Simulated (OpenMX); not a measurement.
Crystal: TiSe.

```
Se Ti
1.0
     3.55900    0.00000    0.00000
    -1.77950    3.08218    0.00000
     0.00000    0.00000    6.22000
Se Ti
2 2
Direct
  0.66667 0.33333 0.75000
  0.33333 0.66667 0.25000
  0.00000 0.00000 0.50000
  0.00000 0.00000 0.00000
```

| Item | Value |
| --- | --- |
| Program | OpenMX 3.8.5 |
| Task | single point |
| Functional | PBE |
| Potentials or basis | OpenMX 2013 PBE set, Se7.0-s3p2d2, Ti7.0-s3p2d1, grid cutoff 400 Ry |
| k mesh | 9 × 9 × 5 |
| Occupations | fermi-dirac, width 0.05 eV |
| Spin | no spin polarisation |

On this cell: pressure 3.4 GPa; largest force 0.006 eV/Å; band gap on the k mesh none (metal or under the smearing width).

The same run follows on a disturbed copy (atoms moved at random, drawn with an rms of 0.05 Å):

```
CELL_PARAMETERS angstrom
3.55900 0.00000 0.00000
-1.77950 3.08218 0.00000
0.00000 0.00000 6.22000
ATOMIC_POSITIONS crystal
Se 0.65652 0.33864 0.74700
Se 0.33367 0.65990 0.24808
Ti 0.99902 0.99529 0.50362
Ti 0.98731 0.00609 0.99872
```

Problem. What changes?

Solution. The energy (extrapolated to zero smearing) moves by +7.8 meV/atom; pressure 3.6 GPa; largest force 0.489 eV/Å; band gap on the k mesh none (metal or under the smearing width).

Forces on the atoms (eV/Å):
```
Se   0.229 -0.159  0.218
Se  -0.324  0.199  0.119
Ti  -0.255  0.138 -0.393
Ti   0.348 -0.182  0.051
```

Caveats: the transition metal has a single d function, too few for pressures, volumes and moments; the basis of atomic orbitals isn't converged, which shifts pressures, moduli and gaps.

Run times: of two timed runs behind this (PBE single point; inputs of 4 atoms), the shorter took 2.8 min of wall time and the longer 3.1 min, on one thread of Arm Neoverse V1. Launch command: `openmx TiSe.dat -nt 1 > TiSe.std`. The hosts were shared with other jobs, which can slow a run.
